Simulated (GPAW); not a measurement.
# Hf (Fm-3m) in GPAW: a series of runs, part 3 of 3

GPAW 26.7.0. Earlier steps stand in the parts before.

## (6) Electron localisation function, SCAN+U, collinear spin, ferromagnetic start

run.py

```python
from ase.dft.bandgap import bandgap
from ase.io import read, write
from ase.units import Bohr, GPa
from gpaw import GPAW, PW
from gpaw.elf import elf_from_dft_calculation

atoms = read('Hf.cif')
atoms.set_initial_magnetic_moments([0.5])

calc = GPAW(mode=PW(600),
            xc='MGGA_X_SCAN+MGGA_C_SCAN',
            kpts={'size': (10, 10, 10), 'gamma': True},
            occupations={'name': 'fermi-dirac', 'width': 0.05},
            setups={'Hf': ':d,8.0'},
            nbands=14,
            convergence={'density': 1e-05, 'energy': 1e-05},
            maxiter=150,
            txt='gpaw.txt')
atoms.calc = calc
energy = atoms.get_potential_energy()
forces = atoms.get_forces()
stress = atoms.get_stress()
calc.write('gs.gpw')
write('result.traj', atoms)
print(f'Energy: {energy:.6f} eV')
print('Forces (eV/A):')
print(forces.round(4))
print('Stress (GPa):', (stress / GPa).round(3))
print('Moments:', calc.get_magnetic_moments().round(3))
print('Fermi level:', round(calc.get_fermi_level(), 4), 'eV')
print(f'Gap: {bandgap(calc)[0]:.4f} eV, direct: {bandgap(calc, direct=True)[0]:.4f} eV')

# fields on the real-space grid
write('density.cube', atoms, data=calc.get_pseudo_density() * Bohr**3)
write('potential.cube', atoms, data=calc.get_electrostatic_potential())
write('spin.cube', atoms, data=(calc.get_pseudo_density(spin=0) - calc.get_pseudo_density(spin=1)) * Bohr**3)
write('elf.cube', atoms, data=elf_from_dft_calculation(calc).data)
```

Hf.cif

```cif
data_Hf
_cell_length_a 3.13955411
_cell_length_b 3.13955411
_cell_length_c 3.13955411
_cell_angle_alpha 60.00000000
_cell_angle_beta 60.00000000
_cell_angle_gamma 60.00000000
_space_group_name_H-M_alt 'P1'
_space_group_name_Hall 'P 1'
_space_group_IT_number 1
loop_
_space_group_symop_operation_xyz
'x,y,z'
loop_
_atom_site_label
_atom_site_type_symbol
_atom_site_symmetry_multiplicity
_atom_site_Wyckoff_symbol
_atom_site_fract_x
_atom_site_fract_y
_atom_site_fract_z
_atom_site_occupancy
Hf1 Hf 1 a 0.0000000000 0.0000000000 0.0000000000 1
```

Potentials or basis: GPAW PAW data sets (gpaw-data 1.2.1), pw.

Command:

```sh
OMP_NUM_THREADS=1 python run.py
```

Run time: 2.4 min. Hardware: 1 thread of Arm Neoverse V2, shared host; peak memory 0.26 GiB.

The run converged. Its results:

```
Free energy            : -34.2896 eV
Pressure               : 34.8 GPa
Band gap on the k mesh : none (metal or under the smearing width)
Net moment             : 0.50 μB per cell
Site moments           : Hf +0.26 μB
```

Levels at points of the mesh, in eV from the Fermi level:
Spin up:
| k point | band 3 | band 4 | band 5 | band 6 | band 7 | band 8 | band 9 | band 10 |
| --- | --- | --- | --- | --- | --- | --- | --- | --- |
| (0.00, 0.00, 0.00) | -32.84 | -32.84 | -9.52 | 1.50 | 1.51 | 1.51 | 6.83 | 6.84 |
| (0.50, 0.50, 0.00) | -33.17 | -33.17 | -3.20 | -2.80 | 0.47 | 7.94 | 7.95 | 8.56 |
| (0.50, 0.50, 0.50) | -32.96 | -32.96 | -5.15 | -1.16 | 2.04 | 2.06 | 8.16 | 8.18 |
Spin down:
| k point | band 3 | band 4 | band 5 | band 6 | band 7 | band 8 | band 9 | band 10 |
| --- | --- | --- | --- | --- | --- | --- | --- | --- |
| (0.00, 0.00, 0.00) | -32.66 | -32.66 | -9.07 | 3.02 | 3.02 | 3.02 | 7.00 | 7.00 |
| (0.50, 0.50, 0.00) | -32.98 | -32.98 | -3.42 | -1.07 | 1.38 | 8.93 | 8.93 | 9.69 |
| (0.50, 0.50, 0.50) | -32.78 | -32.78 | -3.96 | -1.06 | 2.89 | 2.89 | 9.25 | 9.25 |

Caveat: the pressure on the cell as given is tens of GPa; the PAW data sets were made with another functional, which shifts forces and pressure a little; the U is typed as a test and isn't derived for this compound. Spin-orbit coupling is left out, which matters for the levels of Hf.

## (7) Band structure, BP86+U, spin-orbit coupling, no magnetisation (volume scaled by 1.04)

run.py

```python
import numpy as np
from ase.dft.bandgap import bandgap
from ase.io import read, write
from ase.units import GPa
from gpaw import GPAW, PW, setup_paths
from gpaw.spinorbit import soc_eigenstates

setup_paths.insert(0, '.')

atoms = read('Hf.cif')

calc = GPAW(mode=PW(600),
            xc='GGA_X_B88+GGA_C_P86',
            kpts={'size': (10, 10, 10), 'gamma': True},
            occupations={'name': 'fermi-dirac', 'width': 0.05},
            setups={'Hf': ':d,8.0'},
            nbands=14,
            convergence={'density': 1e-05, 'energy': 1e-05},
            maxiter=150,
            txt='gpaw.txt')
atoms.calc = calc
energy = atoms.get_potential_energy()
forces = atoms.get_forces()
stress = atoms.get_stress()
calc.write('gs.gpw')
write('result.traj', atoms)
print(f'Energy: {energy:.6f} eV')
print('Forces (eV/A):')
print(forces.round(4))
print('Stress (GPa):', (stress / GPa).round(3))
print('Fermi level:', round(calc.get_fermi_level(), 4), 'eV')
print(f'Gap: {bandgap(calc)[0]:.4f} eV, direct: {bandgap(calc, direct=True)[0]:.4f} eV')

path = atoms.cell.bandpath('GXWKGLUWLK,UX', npoints=100, eps=1e-4)
bs_calc = calc.fixed_density(kpts=path, symmetry='off', nbands=22,
                             convergence={'bands': 'CBM+6.0', 'eigenstates': 1e-6}, txt='bands.txt')
bs = bs_calc.band_structure()
bs.write('bs.json')
print(f'Gap on the path: {bandgap(bs_calc)[0]:.4f} eV')

soc = soc_eigenstates(bs_calc, theta=0, phi=0)
np.savetxt('soc_bands.dat', soc.eigenvalues(), fmt='%.4f')
mesh = soc_eigenstates('gs.gpw', theta=0, phi=0)
np.savetxt('soc_mesh.dat', mesh.eigenvalues(), fmt='%.4f')
print('Fermi level with spin-orbit coupling:', round(mesh.fermi_level, 4), 'eV')
```

Changes to Hf.cif since step 6:

```diff
@@ -1,5 +1,5 @@
 data_Hf
-_cell_length_a 3.13955411
-_cell_length_b 3.13955411
-_cell_length_c 3.13955411
+_cell_length_a 3.18086877
+_cell_length_b 3.18086877
+_cell_length_c 3.18086877
 _cell_angle_alpha 60.00000000
```

Potentials or basis: PAW data sets generated in the run's folder for this functional, pw.

Command:

```sh
gpaw-setup -f GGA_X_B88+GGA_C_P86 Hf
OMP_NUM_THREADS=1 python run.py
```

Run time: 23 s. Hardware: 1 thread of Arm Neoverse V2, shared host; peak memory 0.23 GiB.

It converged, with:

```
Free energy             : -1.0887 eV
Pressure                : 30.5 GPa
Band gap along the path : none (metal or under the smearing width)
```

Levels at the corners of the path, in eV from the Fermi level:
| point | band 9 | band 10 | band 11 | band 12 | band 13 | band 14 | band 15 | band 16 |
| --- | --- | --- | --- | --- | --- | --- | --- | --- |
| Γ | -8.72 | -8.72 | 2.06 | 2.06 | 2.06 | 2.06 | 2.36 | 2.36 |
| X | -2.98 | -2.98 | -1.76 | -1.76 | 0.77 | 0.77 | 7.79 | 7.79 |
| W | -1.57 | -1.57 | -0.82 | -0.82 | -0.39 | -0.39 | 2.48 | 2.48 |
| K | -1.91 | -1.91 | -1.62 | -1.62 | 0.09 | 0.09 | 5.14 | 5.14 |
| Γ | -8.72 | -8.72 | 2.06 | 2.06 | 2.06 | 2.06 | 2.36 | 2.36 |
| L | -4.26 | -4.26 | -1.01 | -1.01 | 2.22 | 2.23 | 2.58 | 2.58 |
| U | -1.91 | -1.91 | -1.62 | -1.62 | 0.09 | 0.09 | 5.14 | 5.14 |
| W | -1.57 | -1.57 | -0.82 | -0.82 | -0.39 | -0.39 | 2.48 | 2.48 |
| L | -4.26 | -4.26 | -1.01 | -1.01 | 2.22 | 2.23 | 2.58 | 2.58 |
| K | -1.91 | -1.91 | -1.62 | -1.62 | 0.09 | 0.09 | 5.14 | 5.14 |
| U | -1.91 | -1.91 | -1.62 | -1.62 | 0.09 | 0.09 | 5.14 | 5.14 |
| X | -2.98 | -2.98 | -1.76 | -1.76 | 0.77 | 0.77 | 7.79 | 7.79 |

Caveat: spin-orbit coupling was added after a scalar SCF, so levels and gaps hold it while energy, forces, pressure and moments don't; this program's spin-orbit splittings come out too wide for heavy elements; U without spin polarisation on a metal has little footing; the U is typed as a test and isn't derived for this compound.

## (8) The runs side by side

| task | level | potentials or basis | spin | U | cell | k mesh | band path | band points | spin axis theta (degrees) | spin axis phi (degrees) | U projector left unscaled | mesh quality | gap on the mesh (eV) | pressure (GPa) | moment (μB) |
| --- | --- | --- | --- | --- | --- | --- | --- | --- | --- | --- | --- | --- | --- | --- | --- |
| band structure | SOGGA | PAW data sets generated in the run's folder for this functional, pw | off | - | as given | 10 × 10 × 10 | GXWKGLUWLK,UX | 100 | - | - | - | not flagged | - | -1.4 | - |
| band structure | PBE+D4 | GPAW PAW data sets (gpaw-data 1.2.1), pw | SOC, no magnetisation | - | cell strained at random at fixed volume | 8 × 8 × 8 | XGY,LGZ,NGM,RG | 80 | 90 | 0 | - | not flagged | - | 2.1 | - |
| density of states | r2SCAN+U | GPAW PAW data sets (gpaw-data 1.2.1), pw | off | Hf d U = 1 eV | as given | 10 × 10 × 10 | - | - | - | - | no | not flagged | none | 7.6 | - |
| relaxation of cell and atoms | RPBE+D3(BJ)+ATM+U | PAW data sets generated in the run's folder for this functional, pw | collinear, random start | Hf d U = 3 eV | relaxed from: cell strained at random at fixed volume | 5 × 6 × 5 | - | - | - | - | no | coarse | none | -0.1 | 0.00 |
| electron localisation function | SCAN+U | GPAW PAW data sets (gpaw-data 1.2.1), pw | collinear, ferromagnetic start | Hf d U = 8 eV | as given | 10 × 10 × 10 | - | - | - | - | no | not flagged | none | 34.8 | 0.50 |
| band structure | BP86+U | PAW data sets generated in the run's folder for this functional, pw | SOC, no magnetisation | Hf d U = 8 eV | volume scaled by 1.04 | 10 × 10 × 10 | GXWKGLUWLK,UX | 100 | 0 | 0 | no | not flagged | - | 30.5 | - |

Alike in all rows: cutoff (eV) 600; smearing fermi-dirac 0.05 eV.

Caveats: some runs use coarse meshes; the U is typed as a test and isn't derived for this compound (some runs); spin-orbit coupling was added after a scalar SCF, so levels and gaps hold it while energy, forces, pressure and moments don't (some runs); this program's spin-orbit splittings come out too wide for heavy elements (some runs); pairwise dispersion overbinds metals, which lowers pressure and volume (some runs); the PAW data sets were made with another functional, which shifts forces and pressure a little (some runs); U without spin polarisation on a metal has little footing (some runs); spin-orbit coupling is left out, which moves the levels of the heavy elements (some runs).

Absolute energies hang on the potentials; compare differences alone.
